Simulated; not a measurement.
# Cd2SeS: a relaxation

Aim: relax the cell and atoms of Cd2SeS.

Computed with an electronic-structure code (DFT PBE, scalar-relativistic, plane waves, PAW, unless a step's input says otherwise).

### 1 The starting structure

It takes space group P3m1 (No. 156, trigonal). The conventional cell has a = 4.298 Å, b = 4.298 Å, c = 7.008 Å, α = 90.00°, β = 90.00°, γ = 120.00°. Cd (site symmetry 3m) has 1 S at 2.58 Å and 3 Se at 2.66 Å as nearest neighbours. Cd (site symmetry 3m) has 3 S at 2.60 Å and 1 Se at 2.69 Å as nearest neighbours. Se (site symmetry 3m) has 4 Cd at 2.66 to 2.69 Å as nearest neighbours. S (site symmetry 3m) is surrounded by 4 Cd at 2.58 to 2.60 Å.

Structure file:

```
Cd Se S
1.0
     4.29765    0.00000    0.00000
    -2.14883    3.72188    0.00000
     0.00000    0.00000    7.00787
Cd Se S
2 1 1
Direct
  0.00000 0.00000 0.49023
  0.33333 0.66667 0.00964
  0.33333 0.66667 0.62575
  0.00000 0.00000 0.12238
```

Source of the structure: the Materials Project (structure only).

### 2 Probe: one point at the start

Contents of input.yaml:

```yaml
crystal:
  lattice:
    - [4.2976524075, 0.0, 0.0]
    - [-2.1488262038, 3.7218761616, 0.0]
    - [0.0, 0.0, 7.0078730001]
  atoms:
    - { symbol: Cd, position: [0.0, 0.0, 0.490227] }
    - { symbol: Cd, position: [0.33333333, 0.66666667, 0.009644] }
    - { symbol: Se, position: [0.33333333, 0.66666667, 0.625746] }
    - { symbol: S, position: [0.0, 0.0, 0.122382] }
basis:
  ecutwfc: 420
kpoints:
  mp_grid: { grid: [6, 6, 4] }
hamiltonian:
  xc: pbe
scf:
  occupations: { method: gaussian, width: 0.1 }
output:
  forces: true
  stress: true
  eigenvalues: true
```

Started as:

```
$ dft run input.yaml --threads 4 --pin off --max-ram 9216MiB --backend cpu --events-out ev --progress --plain --runs-dir out
```

Output, cut to the lines that bear on the results:

```text
Warning: RAYON_NUM_THREADS=4 ignored (pool sized by the plan → 4); use --threads N
[...]
Pseudopotentials: kind: paw
Pseudopotential: Cd, paw, valence charge 20, recommended cutoff 420 eV (normal), Cd.paw
Pseudopotential: Se, paw, valence charge 16, recommended cutoff 420 eV (normal), Se.paw
Pseudopotential: S, paw, valence charge 6, recommended cutoff 420 eV (normal), S.paw
Functional definition: PBE
[...]
Crystal: 4 atoms, lattice volume = 112.093 Å³
Basis set: ecut = 420 eV, 2189 PW (Γ), exchange–correlation on 60×60×96 points (8 copies of the dense FFT grid, shifted against one another)
Bands: 38, of which v1, the nominal top of the filled ones, is band 31 counted from 1 (30 counted from 0)
Symmetry: 6 space group operations
Space group: P3m1 (ITA 156), of the structure as read, at distance tolerance 4.8e-5 Å
k-points: 24 of 144 (time reversal used)
[...]
SCF iter   1: F=—  HF=-22882.588473 eV  |F-HF|=—  |Δ(HF+E_count)|=         —  Δρ=7.91e-4  dr2=1.60e-3  ethr=1.77e-3  ⟨swp⟩=6.3  Hψ=3493  notcnv=0  defer=1
[...]
SCF iter   7: F=-22882.589632 eV  HF=-22882.589632 eV  |F-HF|=2.23e-8  |Δ(HF+E_count)|=   2.11e-7  Δρ=3.77e-6  dr2=2.00e-8  ethr=1.61e-10  ⟨swp⟩=6.8  Hψ=3582  notcnv=0
[...]
SCF converged after 7 iterations
Free energy (F): -22882.589632 eV
[...]
E sigma→0 (E₀):  -22882.589632 eV
Fermi energy:    6.865788 eV
[...]
--- Forces (eV/Å), atoms counted from 1 ---
  atom   1  Cd    -0.00000000    -0.00000000    -0.04104958
  atom   2  Cd     0.00000000     0.00000000     0.03074417
  atom   3  Se     0.00000000     0.00000000     0.02105360
  atom   4  S     -0.00000000    -0.00000000    -0.01076358
[...]
--- Stress (GPa, compression-positive) ---
       -0.287361       0.000000      -0.000000
        0.000000      -0.287361      -0.000000
        0.000000      -0.000000      -0.279339
  P = ⅓ Tr σ = -0.2847 GPa (-2.847 kbar)
--- Band table (eV; the first three rows and the last of 24) ---
[...]
```

Run time: 2.3 s. Hardware: 4 threads of Intel Xeon Platinum 8559C (Emerald Rapids), shared host; peak memory 0.48 GiB.

Read-out: pressure -0.3 GPa, largest force 0.04 eV/Å, gap on this mesh 0.68 eV.

### 3 Full relaxation

Changes to input.yaml since step 2:

```diff
@@ -17,3 +17,3 @@
 scf:
-  occupations: { method: gaussian, width: 0.1 }
+  occupations: { method: gaussian, width: 0.02 }
 output:
@@ -22 +22,6 @@
   eigenvalues: true
+relax:
+  adjacent_minimum: "off"
+  f_tol: 0.005
+  max_steps: 80
+  cell: { stress_tol: 0.05 }
```

Started as:

```
$ dft run input.yaml --threads 4 --pin off --max-ram 9216MiB --backend cpu --events-out ev --progress --plain --runs-dir out
```

Output, cut to the lines that bear on the results:

```text
Warning: RAYON_NUM_THREADS=4 ignored (pool sized by the plan → 4); use --threads N
[...]
[... 5 set-up lines as earlier in the session ...]
[...]
Crystal: 4 atoms, lattice volume = 112.093 Å³
Basis set: ecut = 420 eV, 2189 PW (Γ), exchange–correlation on 60×60×96 points (8 copies of the dense FFT grid, shifted against one another)
Bands: 38, of which v1, the nominal top of the filled ones, is band 31 counted from 1 (30 counted from 0)
[... 2 set-up lines as earlier in the session ...]
k-points: 24 of 144 (time reversal used)
[...]
        0.004645       0.000000       0.000000
        0.000000       0.004645      -0.000000
        0.000000      -0.000000       0.003140
  P = ⅓ Tr σ = 0.0041 GPa (0.041 kbar)
--- Band table (eV; the first three rows and the last of 24) ---
[...]
--- Relaxed structure (3 steps of the walk, 3 accepted, 1 SCFs on fresh bases) ---
  F+E_penalty+E_count = -22882.59054049 eV   max|allowed force component| = 3.830e-3 eV/Å   (the final SCF, on the basis selected at the relaxed cell)
  cell:  # Å, volume = 111.3900 Å³
    - [4.287504515307347, 2.879931043840444e-11, -1.83108014485417e-33]
    - [-2.1437522576786145, 3.71308782908225, -9.67552209695432e-34]
    - [-2.9858108314033818e-33, -3.545650362291516e-33, 6.996914260257439]
  atoms:
    - { symbol: Cd, position: [-1.8503717008154225e-17, -9.251858607474689e-18, 0.4891839600411265] }
    - { symbol: Cd, position: [0.33333333333333337, 0.6666666666666666, 0.010471960373509821] }
    - { symbol: Se, position: [0.33333333333333337, 0.6666666666666666, 0.6263496727272942] }
    - { symbol: S, position: [-1.8503717008154225e-17, -9.251858607474684e-18, 0.12199340685806975] }
```

Wall time 5.1 s (4 threads of Intel Xeon Platinum 8559C (Emerald Rapids), shared host); peak memory 0.54 GiB.

Step by step:

| step | E - E(step 1) (eV/cell) | largest force component (eV/Å) | pressure (GPa) | volume (Å³) |
| --- | --- | --- | --- | --- |
| 1 | 0.0000 | 0.0410 | -0.28 | 112.09 |
| 2 | -0.0010 | 0.0184 | 0.04 | 111.30 |
| 3 | -0.0011 | 0.0038 | 0.00 | 111.39 |
| 4 | -0.0009 | 0.0038 | 0.00 | 111.39 |

Step 1 is the start. Step 4 repeats the geometry before it on a plane-wave basis chosen anew for that cell, so its energy need not be comparable with the rows above.

|  | before | after | change |
| --- | --- | --- | --- |
| a (Å) | 4.298 | 4.288 | -0.2 % |
| b (Å) | 4.298 | 4.288 | -0.2 % |
| c (Å) | 7.008 | 6.997 | -0.2 % |
| volume (Å³/atom) | 28.02 | 27.85 | -0.6 % |
| shortest distance (Å) | 2.578 | 2.569 | -0.3 % |
| space group (0.01 Å) | P3m1 | P3m1 | same |

Forces and stress were held to the start's 6 operations: a distortion of lower symmetry was not tested.

### 4 Results

| quantity | value |
| --- | --- |
| relaxed cell | a = 4.288 Å, b = 4.288 Å, c = 6.997 Å, α = 90.00°, β = 90.00°, γ = 120.00° |
| space group (0.01 Å) | P3m1 (No. 156) |
| volume | 27.85 Å³/atom |
| formation energy (elements from runs with the same settings, not shown) | -0.64 eV/atom |
| gap on the mesh | 0.68 eV |

What this shows: The cell shrank by 0.6 % in volume on relaxing.

These are semilocal Kohn-Sham gaps, which aren't the measured quantity. Such gaps usually fall short of the measured ones.
